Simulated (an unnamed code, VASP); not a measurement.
## MgTe in VASP and in the unnamed code

```
Mg Te
1.0
     0.00000    3.26963    2.97240
     3.26963    0.00000    2.97240
     3.26963    3.26963    0.00000
Mg Te
1 1
Direct
  0.00000 0.00000 0.00000
  0.50000 0.50000 0.50000
```

Change from the starting cell: strain +0.1000 x Voigt [1, 1, 0, 0, 0, 0], atoms carried along.

Alike in both runs: task single point; functional PBEsol; k mesh 10 × 10 × 10; occupations gaussian, width 0.05 eV; no spin polarisation.

```csv
,VASP,unnamed code
version,VASP 6.6.1,unnamed code
potentials or method,"VASP PAW PBE potentials, release 64 (Mg, Te)","scalar-relativistic, plane waves, PAW"
plane-wave cutoff (eV),520,420
valence electrons in the cell,8,26
```

|  | VASP | unnamed code | unnamed code less VASP |
| --- | --- | --- | --- |
| gap on the k mesh at the Fermi level (eV) | none | none | - |
| pressure (GPa) | -6.2 | -6.2 | +0.03 |
| largest component of the traceless stress (GPa) | 1.41 | 1.41 | -0.001 |

A gap of «none» marks a metal or a gap that the smearing closes. With one functional, cell and mesh, what is left measures potentials, basis and numerics. The two sets of potentials don't hold the same shells in valence.

Caveats: the PAW data sets were made with another functional, which shifts forces and pressure a little (VASP). Spin-orbit coupling is left out, which matters for the levels of Te.
